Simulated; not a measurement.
## Ba₂N

**What was measured.** A measured cell of trigonal Ba2N (space group R-3m) at 293 K, from the Crystallography Open Database (2005), has a, c = 4.029, 22.425 Å and 35.03 Å³/atom.

Computed with an electronic-structure code (plane waves, PAW, 420 eV cutoff): PBE, scalar-relativistic, no spin polarisation, 10×10×10 k-mesh, Gaussian smearing of 0.05 eV. The datasets are the program's generated set soft_2.

```
Ba N
1.0
     2.01220    1.16174    7.58423
    -2.01220    1.16174    7.58423
     0.00000   -2.32349    7.58423
Ba N
2 1
Cartesian
  0.0000 0.0000 6.0927
  0.0000 0.0000 16.6599
  0.0000 0.0000 0.0000
```

The chain of runs began from a cell as deposited in COD, expanded in volume.

The cell above was scaled in volume, and shape and atoms were relaxed at each volume within its symmetry. Energies are counted from the cell above.

The cell is relaxed to zero pressure at this level.

| V (Å³/atom) | ΔE (meV/atom) | P from the stress (GPa) |
| --- | --- | --- |
| 34.040 | 3.53 | 0.82 |
| 34.750 | 0.87 | 0.40 |
| 35.459 | 0.00 | 0.00 |
| 36.168 | 0.79 | -0.36 |
| 36.877 | 3.06 | -0.68 |

Q: Do the energies and the pressures agree? Compare −ΔE/ΔV between neighbouring points (1 meV/Å³ = 0.1602 GPa) with the mean of their pressures.

A: 
| interval (Å³/atom) | −ΔE/ΔV (GPa) | mean P (GPa) |
| --- | --- | --- |
| 34.04 to 34.75 | 0.6 | 0.6 |
| 34.75 to 35.46 | 0.2 | 0.2 |
| 35.46 to 36.17 | -0.2 | -0.2 |
| 36.17 to 36.88 | -0.5 | -0.5 |
They differ by 0.01 GPa at most.

Q: What do the two routes give for V0, B0 and B0′?

A: A third-order Birch–Murnaghan fit of the energies: V0 = 35.46 Å³/atom, B0 = 18.5 GPa, B0′ = 3.9. A polynomial of P in ln V, with B = −dP/d ln V at P = 0: V0 = 35.46 Å³/atom, B0 = 18.9 GPa, B0′ = 3.3. B0′ isn't converged to its last digit.

B0·V0 = 18.5 GPa × 35.46 Å³ = 4.10 eV/atom sets the scale: near the minimum ΔE ≈ ½ B0 V0 x², with x = V/V0 − 1, and a pressure of 0.19 GPa squeezes the volume by about 1 %. At the ends of the curve: x = −4.0 % predicts 3.3 meV/atom and the run gives 3.5; x = +4.0 % predicts 3.3 meV/atom and the run gives 3.1. Compression costs more and expansion less than the parabola says, since the crystal stiffens as it shrinks; B0′ measures that.

**Against experiment.** PBE gives 4.024, 22.753 Å and 35.46 Å³/atom, +1.2 % in volume (+0.4 % in length) from the database's cell. The axes miss by −0.1 %, +1.5 %, so errors cancel in the volume. PBE usually overestimates volumes by a few per cent. The static lattice also lacks zero-point motion and thermal expansion, roughly 1.8 to 4.6 % in volume at 293 K by Grüneisen's rule, γ·3k_BT/(B0·V0) with γ of 1 to 2.5, so its own overestimate is larger than the figure.

For elements this heavy, spin–orbit coupling would shift levels and gaps; it isn't included here. The cell is a metal with an odd number of electrons, and spin polarisation wasn't tried.

Wall-clock times with 3 atoms in the input, where recorded: PBE fixed-volume relaxation (4 runs), 12 to 15 s each; PBE single point, 17 s. They ran on 4 threads of Arm Neoverse V2. Launch command: `dft run input.yaml --threads 4 --pin off --max-ram 7168MiB --backend cpu --events-out ev --progress --plain --runs-dir out`. This isn't a like-for-like benchmark. The hosts were shared, so the times are rough. The program was a development build.
